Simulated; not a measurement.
**A run on NbP$_{2}$ that went wrong**

Intended: NbP$_{2}$, PBE, plane waves and PAW. The input:

```yaml
crystal:
  lattice:
    - [4.4440017392, -1.6518649596, 0.0]
    - [4.4440017392, 1.6518649596, 0.0]
    - [-3.6822424675, 0.0, 6.6228937678]
  atoms:
    - { symbol: Nb, position: [0.86732328, 0.86732328, 0.47360953] }
    - { symbol: Nb, position: [0.15985019, 0.15985019, 0.20116656] }
    - { symbol: P, position: [0.59729157, 0.59729157, 0.90151873] }
    - { symbol: P, position: [0.40270843, 0.40270843, 0.09848127] }
    - { symbol: P, position: [0.13267672, 0.13267672, 0.52639047] }
    - { symbol: P, position: [0.84014981, 0.84014981, 0.79883344] }
basis:
  ecutwfc: 420
kpoints:
  mp_grid: { grid: [12, 12, 6] }
hamiltonian:
  xc: pbe
scf:
  occupations: { method: gaussian, width: 0.1 }
  max_iter: 72
output:
  forces: true
  stress: true
  eigenvalues: true
```

Command:

```bash
dft run input.yaml --threads 1 --pin off --max-ram 2560MiB --backend cpu --events-out ev --progress --plain --runs-dir out
```

Output, shortened (HF is the Harris–Foulkes energy, dr2 the density residual in eV):

```text
Pseudopotential: Nb, paw, valence charge 13, recommended cutoff 420 eV (normal)
Pseudopotential: P, paw, valence charge 5, recommended cutoff 420 eV (normal)
Crystal: 6 atoms, lattice volume = 97.236 Å³
Basis set: ecut = 420 eV, 1899 PW (Γ), exchange–correlation on 64×64×108 points (8 copies of the dense FFT grid, shifted against one another)
Bands: 29, of which v1, the nominal top of the filled ones, is band 23 counted from 1 (22 counted from 0)
Symmetry: 2 space group operations
Space group: Cm (ITA 8), of the structure as read, at distance tolerance 4.6e-5 Å
k-points: 242 of 864 (time reversal used)
Initial density: superposition of atomic densities, corrected by the library's trained network
SCF iter   1: HF=-12126.069664 eV  Δρ=7.07e-3  dr2=7.96e-2
SCF iter   2: HF=-12126.061390 eV  Δρ=3.65e-3  dr2=1.79e-2
SCF iter   3: HF=-12126.059221 eV  Δρ=6.56e-4  dr2=5.54e-4
SCF iter   4: HF=-12126.059166 eV  Δρ=1.49e-4  dr2=3.26e-5
SCF iter   5: HF=-12126.059166 eV  Δρ=4.01e-5  dr2=2.53e-6
SCF iter   6: HF=-12126.059166 eV  Δρ=8.64e-6  dr2=1.26e-7
SCF iter   7: F=-12126.059166 eV  HF=-12126.059166 eV  Δρ=1.91e-6  dr2=5.26e-9
SCF 1 converged in 7 iterations: F = -12126.059166 eV  dr2 = 5.26e-9
SCF converged after 7 iterations
Free energy (F): -12126.059166 eV
E sigma→0 (E₀):  -12126.050687 eV
Entropy (-TS):   -0.016958 eV (-2.826 meV/atom)
Fermi energy:    13.122103 eV
--- Forces (eV/Å), atoms counted from 1 ---
  atom   1  Nb    -3.19671414     0.00000000     2.64654536
  atom   2  Nb    -0.78667310     0.00000000    -3.99780362
  atom   3  P      0.23972387     0.00000000    -0.58178047
  atom   4  P     -0.39179435     0.00000000     1.04754510
  atom   5  P      4.72308998     0.00000000     0.32873493
  atom   6  P     -0.58763344     0.00000000     0.55680245
--- Stress (GPa, compression-positive) ---
        9.483104       0.000000      10.704495
        0.000000       4.009553       0.000000
       10.704495       0.000000       5.991191
  P = ⅓ Tr σ = 6.4946 GPa (64.946 kbar)
```

Question: The run converged, but its numbers aren't those of the intended crystal and state. Why?

Answer: The fault is two atoms' positions swapped. Two unlike atoms sit on each other's sites. The cure is the atoms on their own sites.

Fix (which also takes the iteration limit of the reference run):

```diff
 crystal:
   atoms:
-    - { symbol: Nb, position: [0.86732328, 0.86732328, 0.47360953] }
+    - { symbol: Nb, position: [0.84014981, 0.84014981, 0.79883344] }
-    - { symbol: P, position: [0.84014981, 0.84014981, 0.79883344] }
+    - { symbol: P, position: [0.86732328, 0.86732328, 0.47360953] }
 scf:
-  max_iter: 72
```

With the mended input the run converges and gives a pressure of -0.72 GPa, a largest force of 0.225 eV/Å, no gap. The faulty run's energy lay 931 meV per atom higher.

The mended run took 14 s on 1 thread of AMD EPYC 9R45 (Zen 5) (shared host), peak memory 0.74 GiB.